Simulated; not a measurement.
Structure from Materials Project entry mp-10014 (possibly hypothetical), not relaxed further. The listed cell was then made from it by scaling, straining or moving an atom.

TaS2: DFT, LDA, PAW with the program's default frozen-core files, scalar-relativistic. What sets it apart from a plain run of this crystal: equal xy, yz and zx engineering shear strains of -1 %.

Command: `dft run input.yaml --threads 1 --pin off --max-ram 6144MiB --backend cpu --events-out ev --progress --plain --runs-dir out` The run took 2.3 min on 1 thread of Arm Neoverse V2, with other jobs on the host, peak memory 1.3 GiB.

```yaml
crystal:
  lattice:
    - [1.6323534997, 0.9235035109, 6.3152520697]
    - [-1.7052725319, 0.9401916411, 6.3319401999]
    - [-0.0220071715, -1.9586213557, 6.3380484794]
  atoms:
    - { symbol: Ta, position: [0.16674899, 0.16674899, 0.16674899] }
    - { symbol: S, position: [0.58180508, 0.58180508, 0.58180508] }
    - { symbol: S, position: [0.41844593, 0.41844593, 0.41844593] }
kpoints:
  mp_grid: { grid: [13, 13, 13] }
scf:
  occupations: { method: fermi_dirac, width: 0.03 }
hamiltonian:
  xc: lda
  pseudopotentials: { kind: paw }
output:
  forces: true
  stress: true
  eigenvalues: true
  efg: { contact_densities: true }
  write_density: true
  write_potential: true
  elf: true
  volumetric_format: npy
```

Output (standing set-up lines are left out):

```
basis.fft_grid_basis auto: the FFT boxes are laid along the combinations [[1, -1, 0], [1, 0, 0], [-1, 0, 1]] of the cell's own vectors, 3.338, 6.588 and 3.323 Å long. The dense box has 24×45×24 points. Along the cell's own vectors, as sized, it would have 45×45×45, 3.52 times as many. basis.fft_grid_basis: typed keeps the cell's own vectors: state it where this run's energies or levels are differenced outside the engine with another run's, or held beside a run that keeps those vectors. Those combinations have planes normal to reciprocal vector 3, as the cell's own vectors have. Each planar average written beside output.write_density, output.write_potential has a row for each plane of the box: 24. The volumetric files lie along those combinations, not along the cell's own vectors: a cube or XSF file states them, and fields.json those of NumPy files.
Crystal: 3 atoms, lattice volume = 61.048 Å³
Basis set: ecut = 420 eV, 1215 PW (Γ), FFT grids on a1−a2, a1, −a1+a3
Symmetry: 1 space group operations
Space group: P1 (ITA 1), of the structure as read, at distance tolerance 3.9e-5 Å
k-points: 1099 of 2197 (time reversal used)
SCF iter   1: F=—  HF=-11424.983173 eV  |F-HF|=—  |Δ(HF+E_count)|=         —  Δρ=7.67e-3  dr2=6.05e-2  ethr=1.77e-3  ⟨swp⟩=6.0  Hψ=109017  notcnv=0
preconditioner: auto → LDOS  [metal: Δε(μ)=0.002 eV  Ē_g=8.566 eV  σ=0.030 eV  W_gap=0.02  n_scr=16 (ndim 8)  ℏωp=19.6 eV  f_vac=0.029  D(μ)=2.47/eV (n_scr^D=22)  β→1.0]
SCF iter   2: F=—  HF=-11424.974844 eV  |F-HF|=—  |Δ(HF+E_count)|=   8.33e-3  Δρ=2.35e-3  dr2=2.12e-3  ethr=2.42e-4  ⟨swp⟩=2.0  Hψ=31452  notcnv=0  defer=60
SCF iter   3: F=—  HF=-11424.974575 eV  |F-HF|=—  |Δ(HF+E_count)|=   2.70e-4  Δρ=9.28e-4  dr2=1.65e-3  ethr=8.47e-6  ⟨swp⟩=2.0  Hψ=25823  notcnv=0  defer=60
SCF iter   4: F=—  HF=-11424.974294 eV  |F-HF|=—  |Δ(HF+E_count)|=   2.81e-4  Δρ=2.48e-4  dr2=4.12e-5  ethr=6.59e-6  ⟨swp⟩=2.0  Hψ=24910  notcnv=0  defer=60
SCF iter   5: F=—  HF=-11424.974284 eV  |F-HF|=—  |Δ(HF+E_count)|=   9.63e-6  Δρ=1.02e-4  dr2=8.27e-6  ethr=1.65e-7  ⟨swp⟩=2.0  Hψ=28022  notcnv=0  defer=60
SCF iter   6: F=—  HF=-11424.974282 eV  |F-HF|=—  |Δ(HF+E_count)|=   2.38e-6  Δρ=1.80e-5  dr2=2.41e-7  ethr=3.31e-8  ⟨swp⟩=2.0  Hψ=27249  notcnv=0  defer=60
SCF iter   7: F=-11424.974282 eV  HF=-11424.974282 eV  |F-HF|=4.03e-9  |Δ(HF+E_count)|=  3.13e-10  Δρ=3.23e-6  dr2=7.18e-9  ethr=4.00e-10  ⟨swp⟩=10.2  Hψ=138060  notcnv=0
SCF 1 converged in 7 iterations: F = -11424.974282 eV  dr2 = 7.18e-9
  greatest PAW one-centre occupation: 1.000 electrons in one spin orbital (limit 2), on the Ta atom at site 0 (counted from 0), in its partial waves of l = 0
SCF converged after 7 iterations
Free energy (F): -11424.974282 eV
Harris-Foulkes:  -11424.974282 eV  (|F-HF|=4.03e-9)
Internal energy: -11424.966895 eV  (E = F + TS)
E sigma→0 (E₀):  -11424.970589 eV
Entropy (-TS):   -0.007387 eV (-2.462 meV/atom)
Fermi energy:    8.537636 eV
--- Per-component energies (eV) ---
  E_band       = -215.286869
  E_kinetic    = 580.339274
  E_local      = -1593.324657  (includes V_loc(G=0)·N_el)
  E_nonlocal   = 78.764211
  E_hartree    = 613.893613
  E_xc         = -409.466607
  E_vxc        = -379.690732  (∫ρ·V_xc dr)
  E_paw        = -9286.444950  (= ΣΔE_a)
  E_vpaw       = -129.160585  (= ΣTr[D̂ρ^β])
  E_aug_tail   = 0.000150  (compensation charges beyond the density's cutoff)
  E_ewald      = -1409.293228
  E_core_change = 0.565298  (= ΣΔE_core)
  E_smearing   = -0.007387  (= −TS)
  E_closure    = 0.000000  (closes the sum)
  Σ components = -11424.974282   (vs F -11424.974282, Δ=0.00e0)
--- Forces (eV/Å), atoms counted from 1 ---
  atom   1  Ta     0.04251601    -0.00219113    -0.00184298
  atom   2  S      0.06108325     0.08351348    -0.28199353
  atom   3  S     -0.10360299    -0.08132092     0.28384679
  max |Σ_I F_I| component: 1.03e-5 eV/Å
--- Stress (GPa, compression-positive) ---
       -6.023812       0.626617       0.717890
        0.626617      -6.011883       0.706309
        0.717890       0.706309      -4.067926
  P = ⅓ Tr σ = -5.3679 GPa (-53.679 kbar)
--- PAW observables at the nuclei: V_zz in 10²¹ V/m², potentials from the cell's mean, atoms counted from 1 ---
  atom   1  Ta V_zz =   -17.291737   η = 0.0677   by run symmetry: allowed
            electrostatic potential = -14487.245061 V   contact ρ = 8123660.282040 e/Å³
  atom   2  S  V_zz =    -4.134017   η = 0.1336   by run symmetry: allowed
            electrostatic potential = -1636.700375 V   contact ρ = 19606.078755 e/Å³
  atom   3  S  V_zz =    -4.190579   η = 0.2029   by run symmetry: allowed
            electrostatic potential = -1636.695604 V   contact ρ = 19606.067332 e/Å³
--- Band table (eV; the first three rows and the last of 1099) ---
  k-point 0: bands = ["-59.3427", "-25.8609", "-25.7499", "-25.7454", "-5.4828", "-3.6527", "2.5845", "6.0435", "6.1503", "7.2130", "7.2454", "8.1322", "9.2495", "11.7212", "11.7783", "11.9519", "12.0598"]
  k-point 1: bands = ["-59.3420", "-25.8576", "-25.7651", "-25.7518", "-5.3985", "-3.6339", "2.6909", "5.8370", "6.1811", "6.9409", "7.0917", "8.1895", "9.2311", "11.7205", "11.7679", "11.8827", "12.0197"]
  k-point 2: bands = ["-59.3398", "-25.8485", "-25.8134", "-25.7632", "-5.1576", "-3.5800", "2.9869", "5.2446", "6.3388", "6.4031", "6.7601", "8.1192", "9.0740", "11.3837", "11.7975", "11.9383", "12.3813"]
  k-point 1098: bands = ["-59.3290", "-26.0456", "-25.8209", "-25.8028", "-3.7143", "-3.2817", "2.8330", "4.2237", "4.7369", "5.5791", "7.2680", "7.3249", "8.2890", "12.0962", "12.3902", "13.0258", "13.6246"]
```

Spin polarisation is left out, and whether a magnetic state lies lower isn't shown here.
